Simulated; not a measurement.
NbRu:

```
Ru Nb
1.0
     3.00000    0.00000    0.00000
     0.00000    3.00000    0.00000
     0.00000    0.00000    3.38000
Ru Nb
1 1
Cartesian
  1.5000 1.5000 1.6900
  0.0000 0.0000 0.0000
```

Base run:

| Item | Value |
| --- | --- |
| Program | unnamed code |
| Functional | PBEsol |
| Potentials or basis | all-electron LAPW, inner shells corrected to Dirac's equation |
| Cutoff | 256 eV (chosen from the basis error) |
| Basis error allowed | 0.001 eV/atom |
| k mesh | 9 × 9 × 8 |
| Occupations | fermi-dirac, width 0.05 eV |
| Spin | no spin polarisation |

Its results: pressure 4.6 GPa.

After a change of settings the same cell gave: pressure 8.3 GPa. Which change was it?
A. potentials or basis from all-electron LAPW, inner shells corrected to Dirac's equation to all-electron LAPW, scalar-relativistic
B. potentials or basis from all-electron LAPW, inner shells corrected to Dirac's equation to all-electron LAPW, non-relativistic
C. potentials or basis from all-electron LAPW, inner shells corrected to Dirac's equation to all-electron PAW datasets made for the crystal

B.

Caveats: relativity is left out, which matters for the heavier elements (some runs).

The runs don't all hold the same shells in valence.

Time and hardware: 4 timed runs behind this (PBEsol band structure; inputs of 2 atoms) took 18 to 28 s of wall time each, on one thread of Arm Neoverse V2. Launch command: `dft run input.yaml --threads 1 --pin off --max-ram 3072MiB --backend cpu --events-out ev --progress --plain --runs-dir out`. The hosts were shared with other jobs. The program was a development build.
